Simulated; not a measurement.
Crystal: Mo2N.

```
Mo N
1.0
    -2.10000    2.10000    4.00000
     2.10000   -2.10000    4.00000
     2.10000    2.10000   -4.00000
Mo N
4 2
Cartesian
  0.0000 0.0000 5.9360
  2.1000 0.0000 3.9360
  2.1000 0.0000 0.0640
  0.0000 0.0000 2.0640
  0.0000 2.1000 2.0000
  0.0000 0.0000 0.0000
```

| Quantity | Value |
| --- | --- |
| Program | unnamed code |
| Task | relaxation of cell and atoms |
| Functional | PBEsol |
| Potentials or basis | all-electron LAPW, scalar-relativistic |
| Basis error allowed | 0.002 eV/atom |
| k mesh | 7 × 7 × 7 |
| Occupations | fermi-dirac, width 0.05 eV |
| Spin | no spin polarisation |

At the start: volume 11.76 Å³/atom.

**Question.** How do energy, volume and symmetry change on relaxing?

**Answer.** Over 6 steps the energy falls by 3.8 meV/atom and the volume is 11.75 Å³/atom (-0.1 %); space group I4_1/amd (No. 141, to 0.05 Å).

Step by step:
```tsv
step	energy change (eV)	largest force (eV/Å)	volume (Å³)
1	0.0000	0.2701	70.56
2	-0.0192	0.1285	70.38
3	-0.0228	0.0081	70.43
4	-0.0229	0.0031	70.50
5	-0.0229	0.0015	70.50
6	-0.0230	0.0014	70.50
```

Final structure:
```xyz
6
Lattice="-2.1109 2.1109 3.9554 2.1109 -2.1109 3.9554 2.1109 2.1109 -3.9554" Properties=species:S:1:pos:R:3 pbc="T T T"
Mo    0.0000    0.0000    5.8365
Mo    2.1109    0.0000    3.8588
Mo    2.1109    0.0000    0.0965
Mo    0.0000    0.0000    2.0742
N     0.0000    2.1109    1.9777
N     0.0000    0.0000    0.0000
```

Caveat: the k mesh is thin for a metal, which can move the energy by tens of meV per atom.

Run time: the PBEsol cell relaxation behind this (6 atoms in its input) took 2.9 min of wall time on 4 threads of Intel Xeon at 2.5 GHz (Skylake/Cascade Lake), with a peak memory of 0.88 GiB. The command was `dft run input.yaml --threads 4 --pin off --max-ram 12288MiB --backend cpu --events-out ev --progress --plain --runs-dir out`. The host was shared, and the program was a development build.
